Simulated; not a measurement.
# InRh (Pm-3m): convergence with k mesh

Aim: find how far k mesh must go before the results for InRh settle, at r2SCAN. This setting moves, with any that are tied to it; all else stays.

Program: an electronic-structure code. These are calculated values, not measurements. Logs are shortened: lines on timing, memory, paths and dates and some standing lists are left out, and cuts for length are marked.

## Step 1: The crystal as given

Symmetry: Pm-3m, No. 221, cubic system. The conventional cell has a = 3.196 Å, b = 3.196 Å, c = 3.196 Å, α = 90.00°, β = 90.00°, γ = 90.00°. In (site symmetry m-3m) is surrounded by 8 Rh at 2.77 Å. Around Rh (site symmetry m-3m) lie 8 In at 2.77 Å.

## Step 2: With k mesh 3 × 3 × 3

input.yaml reads:

```yaml
crystal:
  lattice:
    - [3.196, 0.0, 0.0]
    - [0.0, 3.196, 0.0]
    - [0.0, 0.0, 3.196]
  atoms:
    - { symbol: In, position: [0.5, 0.5, 0.5] }
    - { symbol: Rh, position: [0.0, 0.0, 0.0] }
hamiltonian:
  xc: r2scan
  pseudopotentials: { kind: paw_fr }
magnetization:
  noncollinear: true
  spin_orbit: true
kpoints:
  mp_grid: { grid: [3, 3, 3] }
scf:
  occupations: { method: fermi_dirac, width: 0.05 }
output:
  forces: true
  stress: true
  eigenvalues: true
```

Potentials or basis: built-in PAW.

Run with:

```console
$ dft run input.yaml --threads 2 --pin off --max-ram 5632MiB --backend cpu --events-out ev --progress --plain --runs-dir out
```

Wall time 2.2 s (2 threads of Arm Neoverse V2, shared host); peak memory 0.48 GiB.

Results:

```
Free energy            : -12011.7374 eV
Pressure               : 0.6 GPa
Band gap on the k mesh : 1.39 eV, indirect (least direct gap 1.89 eV)
```

## Step 3: With k mesh 4 × 4 × 4

Changes to input.yaml since step 2:

```diff
@@ -15,3 +15,3 @@
 kpoints:
-  mp_grid: { grid: [3, 3, 3] }
+  mp_grid: { grid: [4, 4, 4] }
 scf:
```

Potentials or basis: built-in PAW.

Run with:

```console
$ dft run input.yaml --threads 2 --pin off --max-ram 5632MiB --backend cpu --events-out ev --progress --plain --runs-dir out
```

Run time: 3.3 s. Hardware: 2 threads of Arm Neoverse V2, shared host; peak memory 0.48 GiB.

What came out:

| Quantity | Value |
| --- | --- |
| Free energy | -12011.5930 eV |
| Pressure | 2.2 GPa |
| Band gap on the k mesh | none (metal or under the smearing width) |

## Step 4: With k mesh 5 × 5 × 5

Changes to input.yaml since step 3:

```diff
@@ -15,3 +15,3 @@
 kpoints:
-  mp_grid: { grid: [4, 4, 4] }
+  mp_grid: { grid: [5, 5, 5] }
 scf:
```

Run with:

```console
$ dft run input.yaml --threads 2 --pin off --max-ram 5632MiB --backend cpu --events-out ev --progress --plain --runs-dir out
```

It took 3.3 s on 2 threads of Arm Neoverse V2, shared host; peak memory 0.47 GiB.

Results:

| Property | Result |
| --- | --- |
| Free energy | -12011.6709 eV |
| Pressure | 1.0 GPa |
| Band gap on the k mesh | none (metal or under the smearing width) |

## Step 5: With k mesh 6 × 6 × 6

Changes to input.yaml since step 4:

```diff
@@ -15,3 +15,3 @@
 kpoints:
-  mp_grid: { grid: [5, 5, 5] }
+  mp_grid: { grid: [6, 6, 6] }
 scf:
```

Run with:

```console
$ dft run input.yaml --threads 2 --pin off --max-ram 5632MiB --backend cpu --events-out ev --progress --plain --runs-dir out
```

Wall time 5.5 s (2 threads of Arm Neoverse V2, shared host); peak memory 0.51 GiB.

What came out:

```yaml
Free_energy: -12011.6386 eV
Pressure: 1.2 GPa
Band_gap_on_the_k_mesh: none (metal or under the smearing width)
```

## Step 6: With k mesh 8 × 8 × 8

Changes to input.yaml since step 5:

```diff
@@ -15,3 +15,3 @@
 kpoints:
-  mp_grid: { grid: [6, 6, 6] }
+  mp_grid: { grid: [8, 8, 8] }
 scf:
```

Potentials or basis: built-in PAW.

Run with:

```console
$ dft run input.yaml --threads 2 --pin off --max-ram 5632MiB --backend cpu --events-out ev --progress --plain --runs-dir out
```

Run time: 8.8 s. Hardware: 2 threads of Arm Neoverse V2, shared host; peak memory 0.54 GiB.

The run converged. Its results:

```yaml
Free_energy: -12011.6481 eV
Pressure: 1.3 GPa
Band_gap_on_the_k_mesh: none (metal or under the smearing width)
```

## Step 7: With k mesh 9 × 9 × 9

Changes to input.yaml since step 6:

```diff
@@ -15,3 +15,3 @@
 kpoints:
-  mp_grid: { grid: [8, 8, 8] }
+  mp_grid: { grid: [9, 9, 9] }
 scf:
```

Run with:

```console
$ dft run input.yaml --threads 2 --pin off --max-ram 5632MiB --backend cpu --events-out ev --progress --plain --runs-dir out
```

Wall time 7.5 s (2 threads of Arm Neoverse V2, shared host); peak memory 0.54 GiB.

Results (log left out):

```
Free energy            : -12011.6370 eV
Pressure               : 1.3 GPa
Band gap on the k mesh : none (metal or under the smearing width)
```

## Step 8: With k mesh 11 × 11 × 11

Changes to input.yaml since step 7:

```diff
@@ -15,3 +15,3 @@
 kpoints:
-  mp_grid: { grid: [9, 9, 9] }
+  mp_grid: { grid: [11, 11, 11] }
 scf:
```

Run with:

```console
$ dft run input.yaml --threads 2 --pin off --max-ram 5632MiB --backend cpu --events-out ev --progress --plain --runs-dir out
```

Wall time 11 s (2 threads of Arm Neoverse V2, shared host); peak memory 0.57 GiB.

The run converged. Its results:

- Free energy: -12011.6394 eV
- Pressure: 1.3 GPa
- Band gap on the k mesh: none (metal or under the smearing width)

## Step 9: With k mesh 14 × 14 × 14

Changes to input.yaml since step 8:

```diff
@@ -15,3 +15,3 @@
 kpoints:
-  mp_grid: { grid: [11, 11, 11] }
+  mp_grid: { grid: [14, 14, 14] }
 scf:
```

Potentials or basis: built-in PAW.

Run with:

```console
$ dft run input.yaml --threads 2 --pin off --max-ram 5632MiB --backend cpu --events-out ev --progress --plain --runs-dir out
```

Standard output:

```text
Warning: RAYON_NUM_THREADS=2 ignored (pool sized by the plan → 2); use --threads N
Engine: dft, aarch64-unknown-linux-gnu
Pseudopotentials: kind: paw_fr
Pseudopotential: In, paw_fr, valence charge 13, recommended cutoff 500 eV (meta_gga), In.paw#standard-fr
Pseudopotential: Rh, paw_fr, valence charge 17, recommended cutoff 500 eV (meta_gga), Rh.paw#standard-fr
Functional definition: r2SCAN
  parameter k0 = 0.174
  parameter k1 = 0.065
  parameter a1 = 4.9479
  exchange = r2scan_x(k0 = k0, k1 = k1, a1 = a1)
  correlation = r2scan_c
non-collinear run that drives no moment, with spin-orbit: no starting moment large enough to seed its density (crystal.atoms[].spin), no starting occupations that ask for one, no magnetisation constraint and no magnetic field, so the semilocal B_xc is pinned to zero
Crystal: 2 atoms, lattice volume = 32.645 Å³
Basis set: ecut = 500 eV, 799 PW (Γ), exchange–correlation on 96×96×96 points (64 copies of the dense FFT grid, shifted against one another)
Bands: 38, of which v1, the nominal top of the filled ones, is band 30 counted from 1 (29 counted from 0)
Symmetry: 48 space group operations + 48 with time reversal
Magnetic group: BNS 221.93 (UNI 1595), of the structure as read, at distance tolerance 3.2e-5 Å
k-points: 120 of 2744
Projection manifold: j_resolved (fully-relativistic pseudo-atomic orbitals)
Non-local potential: In, projectors of the file, l = 0: 2, l = 1: 4, l = 2: 4, l = 3: 4
Non-local potential: Rh, projectors of the file, l = 0: 3, l = 1: 4, l = 2: 4, l = 3: 2
PAW form: soft (Blöchl's): semilocal exchange-correlation on the pseudo side does not see the compensation charge
PAW frozen core: In, regenerated for the run's functional (the file was generated under x = pbe(κ = 0.804, μ = 0.2195149727645171), c = pbe(β = 0.06672455060314922))
PAW frozen core: Rh, regenerated for the run's functional (the file was generated under x = pbe(κ = 0.804, μ = 0.2195149727645171), c = pbe(β = 0.06672455060314922))
PAW one-centre angular grid: In, 590 points (default); XC on 281 of its mesh's 2783 points in the sphere
PAW one-centre angular grid: Rh, 590 points (default); XC on 224 Gauss nodes
Initial density: superposition of atomic densities (chi_scale 0.1, normalization cell, long waves kept (reshape's long-wave potential 0.00 eV rms))
Initial wavefunctions: pseudopotential atomic-orbital guess
Functional: x = r2scan, c = r2scan; τ floored in thin density (d = 2e-4 eV/Å³)
SCF iter   1: F=—  HF=-12012.185221 eV  |F-HF|=—  |Δ(HF+E_count)|=         —  Δρ=9.66e-2  dr2=3.27e0  dr2_τ=2.73e-2  dr2_m=0.00e0 (ungated)  ethr=3.10e-3  |M|=0.00e0 ∫|m|=0.00e0 μB  |m|>n=0.0e0 m-floor=0.0e0 τ_xc=0.0e0  β_m=0.30  ⟨swp⟩=7.7  Hψ=11226  notcnv=0  defer=34
preconditioner: auto → none  [metal: Δε(μ)=0.020 eV  Ē_g=14.449 eV  σ=0.050 eV  W_gap=0.10  n_scr=6 (ndim 8)  ℏωp=30.5 eV  f_vac=0.000  D(μ)=0.92/eV (n_scr^D=6)  sad-step TF]
SCF iter   2: F=—  HF=-12011.647657 eV  |F-HF|=—  |Δ(HF+E_count)|=   5.38e-1  Δρ=4.43e-2  dr2=5.76e-1  dr2_τ=7.51e-3  dr2_m=0.00e0 (ungated)  ethr=3.10e-3  |M|=0.00e0 ∫|m|=0.00e0 μB  |m|>n=0.0e0 m-floor=0.0e0 τ_xc=0.0e0  β_m=0.41  ⟨swp⟩=2.0  Hψ=3520  notcnv=0  defer=252
SCF iter   3: F=—  HF=-12011.622922 eV  |F-HF|=—  |Δ(HF+E_count)|=   2.47e-2  Δρ=1.48e-2  dr2=4.28e-2  dr2_τ=3.13e-4  dr2_m=0.00e0 (ungated)  ethr=1.92e-3  |M|=0.00e0 ∫|m|=0.00e0 μB  |m|>n=0.0e0 m-floor=0.0e0 τ_xc=0.0e0  β_m=0.61  ⟨swp⟩=2.0  Hψ=3049  notcnv=0  defer=254
SCF iter   4: F=—  HF=-12011.647077 eV  |F-HF|=—  |Δ(HF+E_count)|=   2.42e-2  Δρ=8.96e-3  dr2=3.33e-2  dr2_τ=5.99e-4  dr2_m=0.00e0 (ungated)  ethr=1.43e-4  |M|=0.00e0 ∫|m|=0.00e0 μB  |m|>n=0.0e0 m-floor=0.0e0 τ_xc=0.0e0  β_m=0.55  ⟨swp⟩=2.4  Hψ=4722  notcnv=0  defer=258
SCF iter   5: F=—  HF=-12011.641917 eV  |F-HF|=—  |Δ(HF+E_count)|=   5.16e-3  Δρ=2.78e-3  dr2=3.55e-3  dr2_τ=2.08e-5  dr2_m=0.00e0 (ungated)  ethr=1.11e-4  |M|=0.00e0 ∫|m|=0.00e0 μB  |m|>n=0.0e0 m-floor=0.0e0 τ_xc=0.0e0  β_m=0.64  ⟨swp⟩=2.1  Hψ=2791  notcnv=0  defer=266
SCF iter   6: F=—  HF=-12011.641315 eV  |F-HF|=—  |Δ(HF+E_count)|=   6.02e-4  Δρ=5.91e-4  dr2=1.88e-4  dr2_τ=9.63e-7  dr2_m=0.00e0 (ungated)  ethr=1.18e-5  |M|=0.00e0 ∫|m|=0.00e0 μB  |m|>n=0.0e0 m-floor=0.0e0 τ_xc=0.0e0  β_m=0.81  ⟨swp⟩=2.0  Hψ=2445  notcnv=0  defer=266
SCF iter   7: F=—  HF=-12011.641285 eV  |F-HF|=—  |Δ(HF+E_count)|=   2.97e-5  Δρ=4.99e-5  dr2=1.20e-6  dr2_τ=3.01e-9  dr2_m=0.00e0 (ungated)  ethr=6.27e-7  |M|=0.00e0 ∫|m|=0.00e0 μB  |m|>n=0.0e0 m-floor=0.0e0 τ_xc=0.0e0  β_m=0.89  ⟨swp⟩=2.0  Hψ=2662  notcnv=0  defer=266
SCF iter   8: F=—  HF=-12011.641283 eV  |F-HF|=—  |Δ(HF+E_count)|=   2.64e-6  Δρ=6.75e-6  dr2=2.09e-8  dr2_τ=2.30e-10  dr2_m=0.00e0 (ungated)  ethr=3.33e-10  |M|=0.00e0 ∫|m|=0.00e0 μB  |m|>n=0.0e0 m-floor=0.0e0 τ_xc=0.0e0  β_m=0.94  ⟨swp⟩=8.9  Hψ=11362  notcnv=0
SCF iter   9: F=-12011.641283 eV  HF=-12011.641283 eV  |F-HF|=3.89e-10  |Δ(HF+E_count)|=   3.37e-9  Δρ=1.17e-6  dr2=4.96e-10  dr2_τ=1.30e-11  dr2_m=0.00e0 (ungated)  ethr=6.98e-11  |M|=0.00e0 ∫|m|=0.00e0 μB  |m|>n=0.0e0 m-floor=0.0e0 τ_xc=0.0e0  ⟨swp⟩=1.9  Hψ=6284  notcnv=0
SCF 1 converged in 9 iterations: F = -12011.641283 eV  dr2 = 4.96e-10
SCF converged after 9 iterations
Magnetization: |M| = 0.0000 μB,  M = (+0.0000, +0.0000, +0.0000) μB
Absolute magnetization: 0.0000 μB (∫|m|)
  site 0: m = (+0.0000, +0.0000, +0.0000) μB, |m| = 0.0000 μB  (R = 1.14 Å)
  site 1: m = (+0.0000, +0.0000, +0.0000) μB, |m| = 0.0000 μB  (R = 1.14 Å)
Free energy (F): -12011.641283 eV
Harris-Foulkes:  -12011.641283 eV  (|F-HF|=3.89e-10)
Internal energy: -12011.632530 eV  (E = F + TS)
E sigma→0 (E₀):  -12011.636906 eV
Entropy (-TS):   -0.008753 eV (-4.377 meV/atom)
Fermi energy:    18.148836 eV
--- Per-component energies (eV) ---
  E_band       = -98.212604
  E_kinetic    = 822.652681
  E_local      = -2621.050682  (includes V_loc(G=0)·N_el)
  E_nonlocal   = 725.855648
  E_hartree    = 980.602680
  E_xc         = -418.825177
  E_vxc        = -422.725761  (∫ρ·V_xc dr)
  E_paw        = -7775.546281  (= ΣΔE_a)
  E_vpaw       = -593.072261  (= ΣTr[D̂ρ^β])
  E_aug_tail   = 0.000654  (compensation charges beyond the density's cutoff)
  E_vtau       = 28.922923  (kinetic-family band-sum trace: ∫τ·v_τ [+ j·A + Jᵃ·Aᵃ] dr)
  E_ewald      = -3725.926164
  E_core_change = 0.604112  (= ΣΔE_core)
  E_smearing   = -0.008753  (= −TS)
  E_closure    = 0.000000  (closes the sum)
  Σ components = -12011.641283   (vs F -12011.641283, Δ=0.00e0)
--- Forces (eV/Å), atoms counted from 1 ---
  atom   1  In     0.00000000    -0.00000000    -0.00000000
  atom   2  Rh    -0.00000000    -0.00000000    -0.00000000
  max |Σ_I F_I| component: 2.87e-29 eV/Å
--- Stress (GPa, compression-positive) ---
        1.313959       0.000000       0.000000
        0.000000       1.313959       0.000000
        0.000000       0.000000       1.313959
  P = ⅓ Tr σ = 1.3140 GPa (13.140 kbar)
--- Band table (eV; the first three rows and the last of 120) ---
  k-point 0: bands = ["-62.3242", "-62.3242", "-32.1058", "-32.1058", "-28.2728", "-28.2728", "-28.2728", "-28.2728", "2.2071", "2.2071", "2.2071", "2.2071", "3.0954", "3.0954", "3.0954", "3.0954", "3.3462", "3.3462", "7.2779", "7.2779", "14.5382", "14.5382", "14.5382", "14.5382", "16.6807", "16.6807", "16.6807", "16.6807", "16.9354", "16.9354", "22.5226", "22.5226", "23.3044", "23.3044", "23.3044", "23.3044", "29.8976", "29.8976"]
  k-point 1: bands = ["-62.3240", "-62.3240", "-32.1066", "-32.1066", "-28.2755", "-28.2755", "-28.2726", "-28.2726", "2.2096", "2.2096", "2.2203", "2.2203", "3.0964", "3.0964", "3.0981", "3.0981", "3.3427", "3.3427", "7.3696", "7.3696", "14.5381", "14.5381", "14.5520", "14.5520", "16.5821", "16.5821", "16.6390", "16.6390", "16.8758", "16.8758", "22.3182", "22.3182", "23.1593", "23.1593", "23.5120", "23.5120", "30.0184", "30.0184"]
  k-point 2: bands = ["-62.3234", "-62.3234", "-32.1090", "-32.1090", "-28.2828", "-28.2828", "-28.2718", "-28.2718", "2.2166", "2.2166", "2.2550", "2.2550", "3.0987", "3.0987", "3.1080", "3.1080", "3.3336", "3.3336", "7.6437", "7.6437", "14.5378", "14.5378", "14.5681", "14.5681", "16.3287", "16.3287", "16.4617", "16.4617", "16.7906", "16.7906", "21.2413", "21.2413", "23.6061", "23.6061", "24.0948", "24.0948", "29.8898", "29.8898"]
  k-point 119: bands = ["-62.3116", "-62.3116", "-32.1531", "-32.1531", "-28.3383", "-28.3383", "-28.3383", "-28.3383", "2.3251", "2.3251", "2.3251", "2.3251", "2.9894", "2.9894", "3.4573", "3.4573", "3.4573", "3.4573", "13.0390", "13.0390", "13.0975", "13.0975", "13.0975", "13.0975", "17.6280", "17.6280", "17.6280", "17.6280", "18.8135", "18.8135", "22.2971", "22.2971", "22.6770", "22.6770", "22.6770", "22.6770", "23.8840", "23.8840"]
```

Wall time 27 s (2 threads of Arm Neoverse V2, shared host); peak memory 0.69 GiB.

What came out:

```yaml
Free_energy: -12011.6413 eV
Pressure: 1.3 GPa
Band_gap_on_the_k_mesh: none (metal or under the smearing width)
```

## Step 10: The series at a glance

```csv
k mesh,"energy less the tightest run, at zero smearing (meV/atom)",pressure (GPa),gap on the mesh (eV),SCF cycles,CPU time (s),peak memory (GiB)
3 × 3 × 3,-50.24,0.63,1.386,7,4.1,0.48
4 × 4 × 4,25.27,2.15,0.000,7,6.3,0.48
5 × 5 × 5,-15.07,1.01,0.000,7,6.3,0.47
6 × 6 × 6,1.10,1.23,0.000,8,11,0.51
8 × 8 × 8,-3.08,1.27,0.000,9,17,0.54
9 × 9 × 9,2.75,1.30,0.000,7,15,0.54
11 × 11 × 11,1.56,1.32,0.000,7,22,0.57
14 × 14 × 14,0.00,1.31,0.000,9,54,0.69
```

Against the tightest run, the pressure stays within 0.1 GPa from 6 × 6 × 6 on; the gap on the mesh stays within 0.01 eV from 4 × 4 × 4 on. Not settled before the last step: the energy (to 1 meV/atom). Meshes of other sizes hit other points, so gaps and Fermi surfaces needn't settle smoothly. The tightest run that finished is the yardstick and may itself not be fully converged.

Caveats: the PAW data sets come from PBE, with cores solved anew for the run's functional, which leaves a small shift of forces and pressure.
